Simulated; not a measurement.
# NbN (P6_3/mmc): one cell under locks on the spin (series 2), part 3 of 3

Aim: hold or release the moments of NbN (P6_3/mmc) in several ways at one fixed cell, and compare the energies. Cell and atoms stay fixed.

DFT LDA+U (U_eff = 6 eV on Nb d), plane waves, PAW.

**6. Ferrimagnetic site moments held**

Input file input.yaml:

```yaml
crystal:
  lattice:
    - [2.9670017, 0.0, 0.0]
    - [-1.48350085, 2.56949885, 0.0]
    - [0.0, 0.0, 5.53800106]
  atoms:
    - { symbol: Nb, position: [0.3333333333, 0.6666666667, 0.25], spin: 2.0 }
    - { symbol: Nb, position: [0.6666666667, 0.3333333333, 0.75], spin: -1.0 }
    - { symbol: "N", position: [0.0, 0.0, 0.0] }
    - { symbol: "N", position: [0.0, 0.0, 0.5] }
basis:
  ecutwfc: 420
  ecutrho_ratio: 4
kpoints:
  mp_grid: { grid: [7, 7, 4] }
hamiltonian:
  xc: lda
  hubbard:
    sites: [{ site: 0, l: d, u_eff: 6.0 }, { site: 1, l: d, u_eff: 6.0 }]
scf:
  occupations: { method: gaussian, width: 0.05 }
  lower_state_search: "off"
  max_iter: 150
output:
  forces: true
  stress: true
  eigenvalues: true
  populations: true
  hubbard: { sites: [{ site: 0, l: d }, { site: 1, l: d }] }
magnetization:
  spin_polarized: true
  spin_locking: { lock_spins: true }
```

The lock stays on to the end, so the result is a constrained state.

The run is started by

```sh
$ dft run input.yaml --threads 2 --pin off --max-ram 3072MiB --backend cpu --events-out ev --progress --plain --runs-dir out
```

The program printed (excerpt; [...] marks lines left out):

```text
Warning: output.stress: scf.convergence.dr2_threshold = 1e-7 eV (the SCF's general default) is looser than the 4e-10 eV advised for a printed stress (1e-10 eV for each atom of the cell: 4). What an SCF threshold leaves in a stress goes as its square root, and in the free energy as the [...]
Warning: output.stress: the lock of the moments that magnetization.spin_locking holds to the close lets an SCF meet its threshold on dr2 anywhere within the lock's freeze window, and the stress can move with the moments there: no threshold on dr2 bounds that. The window is the square root [...]
Warning: RAYON_NUM_THREADS=2 ignored (pool sized by the plan → 2); use --threads N
[...]
WARN: magnetisation constraint 0 stalled: max|Δm| = 1.25e-1 μB after 1.57e-1 (insufficient decrease); penalty doubled to λ_eff = 2.000 eV/μB² (escalation 1) — a constraint that keeps stalling ends the run as non-convergence; consider a larger constraint lambda
[...]
     1     Nb     12.1568    -1.6924
     2      N      5.6554     0.0100
     3      N      5.6554     0.0100
  spilling = 0.004033 (of n_electrons = 36.000000)
--- Occupation matrices: 2 shells (run DFT+U table (all-electron-ortho-atomic); ε = 5.77e-3) ---
  Nb0 d_4D: site group D3h (-6m2)
  Nb0 d_4D up     Tr n = 3.5296  λ = 0.381 0.381 0.900 0.900 0.967  [2× xz 0.50 E''(1.00) | 2× x2-y2 0.50 E'(1.00) | z2 1.00 A1'(1.00)]
  Nb0 d_4D dn     Tr n = 0.5221  λ = 0.073 0.088 0.088 0.137 0.137  [z2 1.00 A1'(1.00) | 2× x2-y2 0.50 E'(1.00) | 2× xz 0.50 E''(1.00)]
  Nb1 d_4D: site group D3h (-6m2)
  Nb1 d_4D up     Tr n = 1.0411  λ = 0.150 0.207 0.207 0.238 0.238  [z2 1.00 A1'(1.00) | 2× x2-y2 0.50 E'(1.00) | 2× xz 0.50 E''(1.00)]
  Nb1 d_4D dn     Tr n = 2.7062  λ = 0.391 0.391 0.554 0.554 0.816  [2× xz 0.50 E''(1.00) | 2× x2-y2 0.50 E'(1.00) | z2 1.00 A1'(1.00)]
  Tr n, λ and their labels are of the run-group-symmetrised matrices; stabiliser: 12 of 24 elements of G0×{1,Θ} (closed), max defect 2.7e-15 at τ = 1.2e-3
```

Run time: 16 s. Hardware: 2 threads of Arm Neoverse V1, shared host; peak memory 0.35 GiB.

End state: no gap, pressure 36.0 GPa, moments in spheres Nb 2.00, -1.00 μB, largest force component 3.93 eV/Å, 12 symmetry operations imposed. The constraint stalled on the way, as the log tells.

The shells' filling, with natural orbitals sorted by occupation:

```csv
shell,channel,electrons,over 0.8,0.2 to 0.8,under 0.2
Nb 4d (atom 1),up,3.53,3,2,0
Nb 4d (atom 1),down,0.52,0,0,5
Nb 4d (atom 2),up,1.04,0,4,1
Nb 4d (atom 2),down,2.71,1,4,0
```

Spin moments on the atoms, as numbers (put along z; the direction is arbitrary without spin–orbit coupling):

```csv
atom,x (μB),y (μB),z (μB)
Nb1,0.00,0.00,2.00
Nb2,0.00,0.00,-1.00
```

**7. Ferromagnetic start, free, default search**

input.yaml, as its differences from that of step 6:

```diff
@@ -7,3 +7,3 @@
     - { symbol: Nb, position: [0.3333333333, 0.6666666667, 0.25], spin: 2.0 }
-    - { symbol: Nb, position: [0.6666666667, 0.3333333333, 0.75], spin: -1.0 }
+    - { symbol: Nb, position: [0.6666666667, 0.3333333333, 0.75], spin: 2.0 }
     - { symbol: "N", position: [0.0, 0.0, 0.0] }
@@ -21,4 +21,2 @@
   occupations: { method: gaussian, width: 0.05 }
-  lower_state_search: "off"
-  max_iter: 150
 output:
@@ -31,2 +29 @@
   spin_polarized: true
-  spin_locking: { lock_spins: true }
```

The run is started by

```sh
$ dft run input.yaml --threads 2 --pin off --max-ram 3072MiB --backend cpu --events-out ev --progress --plain --runs-dir out
```

The program printed (excerpt; [...] marks lines left out):

```text
Warning: RAYON_NUM_THREADS=2 ignored (pool sized by the plan → 2); use --threads N
Nb: projections on atomic orbitals take those of the free atom [Ar 3d10] 4s2 4p6 4d4 5s1, of charge +0.00 (hamiltonian.pseudopotentials.projection_atoms); the dataset's partial waves leave at most 4.9e-6 of an orbital's norm unspanned inside its sphere
[...]
  Nb1 d_4D: site group D3h (-6m2)
  Nb1 d_4D up     Tr n = 1.9490  λ = 0.263 0.263 0.433 0.433 0.557  [2× xz 0.50 E''(1.00) | 2× x2-y2 0.50 E'(1.00) | z2 1.00 A1'(1.00)]
  Nb1 d_4D dn     Tr n = 1.9308  λ = 0.262 0.262 0.419 0.419 0.569  [2× xz 0.50 E''(1.00) | 2× x2-y2 0.50 E'(1.00) | z2 1.00 A1'(1.00)]
  Tr n, λ and their labels are of the run-group-symmetrised matrices; stabiliser: 24 of 48 elements of G0×{1,Θ} (closed), max defect 2.0e-15 at τ = 5.3e-5
```

It took 42 s on 2 threads of Arm Neoverse V1, shared host; peak memory 0.56 GiB.

Result: no gap, pressure -3.9 GPa, no moment over 0.05 μB in any sphere, largest force component 0.00 eV/Å, 24 symmetry operations imposed.

How the shells are filled (orbitals counted by the eigenvalues of the occupation matrices):

```csv
shell,channel,electrons,over 0.8,0.2 to 0.8,under 0.2
Nb 4d (atom 1),up,1.95,0,5,0
Nb 4d (atom 1),down,1.93,0,5,0
```

**8. Results**

This closing draws on all 3 parts.

Energies count from the lowest free state and have the smearing extrapolated to zero; for held moments they are taken at the target, with the constraint's term.

| start | energy (meV/atom) | gap (eV) | pressure (GPa) | largest moment (μB) | SCF cycles | time |
| --- | --- | --- | --- | --- | --- | --- |
| ferromagnetic start, free, natural orbitals of the symmetric run filled by rank (earlier series) | 0.0 | metal | -3.9 | 0.01 | 39 | 20 s |
| antiferromagnetic site moments held at first, then free | 0.0 | metal | -3.9 | 0.01 | 50 | 36 s |
| ferromagnetic start, free, default search | 0.0 | metal | -3.9 | 0.01 | 40 | 42 s |
| ferrimagnetic site moments held at first, then free | 0.0 | metal | -3.9 | 0.01 | 45 | 13 s |
| antiferromagnetic start, free | 0.1 | metal | -3.9 | 0.00 | 28 | 22 s |
| total moment locked, 4.00 μB per cell [held] | 645.6 | metal | 33.1 | 1.11 | 25 | 12 s |
| ferrimagnetic site moments held [held] | 1164.4 | metal | 36.0 | 2.00 | 61 | 16 s |

The 5 free runs end within about 1 meV/atom of each other. The run with the program's default settings reaches the lowest one found. So large a U on a 4d or 5d shell is far over usual values; moments found here can be its artefacts. The cheapest of the held states, «total moment locked, 4.00 μB per cell», lies +646 meV/atom from the lowest free state; part of that can come from another filling of the orbitals. The lowest state found need not be the ground state, and the geometry wasn't relaxed for any of them.
